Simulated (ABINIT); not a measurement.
The system is Si.

```
CELL_PARAMETERS angstrom
-2.37137 2.37137 1.32927
2.37137 -2.37137 1.32927
2.37137 2.37137 -1.32927
ATOMIC_POSITIONS crystal
Si 0.50000 0.50000 0.00000
Si 0.25000 0.75000 0.50000
```

This isn't the form of Si at room conditions, which is diamond.

Base run:

```yaml
Program: ABINIT 10.8.3 (patched build)
Functional: r2SCAN
Potentials_or_basis: JTH PAW PBE v2.0
Cutoff: 490 eV
k_mesh: 11 × 11 × 11
Occupations: fermi-dirac, width 0.05 eV
Spin: no spin polarisation
```

Its results: band gap on the k mesh none (metal or under the smearing width); pressure 2.2 GPa.

Problem. The run is repeated on the same cell with these changes: functional from r2SCAN to PW91. What comes out?

Solution. Band gap on the k mesh none (metal or under the smearing width); pressure 3.9 GPa.

Caveats: the PAW data sets were made with another functional, which shifts forces and pressure a little.

Wall-clock times with 2 atoms in the input: PW91 single point, 24 s; r2SCAN single point, 80 s. They ran on one thread of Arm Neoverse V2. Launch command: `abinit run.abi > log 2>&1`. This isn't a like-for-like benchmark. The hosts were shared with other jobs, which can slow a run.
